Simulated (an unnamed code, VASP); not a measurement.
# Fe in VASP and in the unnamed code

Contents of INCAR:

```
SYSTEM = Fe
  PREC = Accurate
  ENCUT = 520
  EDIFF = 1E-7
  ISMEAR = -1
  SIGMA = 0.05
  LREAL = .False.
  LASPH = .True.
  NELM = 150
  ALGO = Normal
  ISIF = 2
  LWAVE = .False.
  LCHARG = .False.
  ISPIN = 2
  MAGMOM = 3 3
  LORBIT = 11
  LMAXMIX = 4
  GGA = PE
  NBANDS = 19
```

The input KPOINTS:

```
Automatic mesh
0
Gamma
  12 11 6
  0 0 0
```

POSCAR

```
Fe
1.0
    2.3827293096      0.0000000000      0.0000000000
    1.1850208813      2.3267961332      0.0000000000
    0.0071596109     -0.0001587780      4.2153352592
Fe
2
Direct
    0.1369953700      0.2294846600      0.2499991000
    0.8630046300      0.7705153400      0.7500009000
```

input.yaml

```yaml
crystal:
  lattice:
    - [2.3827293096, 0.0, 0.0]
    - [1.1850208813, 2.3267961332, 0.0]
    - [0.0071596109, -0.000158778, 4.2153352592]
  atoms:
    - { symbol: Fe, position: [0.13699537, 0.22948466, 0.2499991], spin: 3.0 }
    - { symbol: Fe, position: [0.86300463, 0.77051534, 0.7500009], spin: 3.0 }
hamiltonian:
  xc: pbe
  pseudopotentials: { kind: paw }
magnetization:
  spin_polarized: true
kpoints:
  mp_grid: { grid: [12, 11, 6] }
scf:
  occupations: { method: fermi_dirac, width: 0.05 }
output:
  forces: true
  stress: true
  eigenvalues: true
  write_density: true
  write_potential: true
  elf: true
  volumetric_format: npy
```

Change from the starting cell: volume scaled by 0.96.

Alike in both runs: task single point; functional PBE; k mesh 12 × 11 × 6; occupations fermi-dirac, width 0.05 eV; collinear spin, ferromagnetic start.

|  | VASP | unnamed code |
| --- | --- | --- |
| version | VASP 6.6.1 | unnamed code |
| potentials or method | VASP PAW PBE potentials, release 64 (Fe) | unnamed-code PAW |
| plane-wave cutoff (eV) | 520 | 420 |
| valence electrons in the cell | 16 | 32 |

|  | VASP | unnamed code | unnamed code less VASP |
| --- | --- | --- | --- |
| gap on the k mesh at the Fermi level (eV) | none | none | - |
| pressure (GPa) | 2.6 | 2.6 | -0.07 |
| largest component of the traceless stress (GPa) | 0.61 | 0.77 | +0.164 |
| rms of the force components (eV/Å) | 0.039 | 0.039 | -0.0003 |
| net moment per atom (μB) | 2.43 | 2.41 | -0.020 |
| size of the moment on the site where the two differ most (μB) | 2.42 | 2.42 | +0.004 |

Site moments also hang on the region over which each program counts them. Atom by atom the forces differ by 0.001 eV/Å (rms over components). A gap of «none» marks a metal or a gap that the smearing closes. With one functional, cell and mesh, what is left measures potentials, basis and numerics. The two sets of potentials don't hold the same shells in valence.

Time and hardware:

- unnamed code: 67 s of wall time on 1 thread of an Arm Neoverse N1, started by `dft run input.yaml --threads 1 --pin off --max-ram 2560MiB --backend cpu --events-out ev --progress --plain --runs-dir out`.

Each run was timed once on a host shared with other jobs, which can slow it. A time includes anything else that the run computed. The unnamed code was a development build.
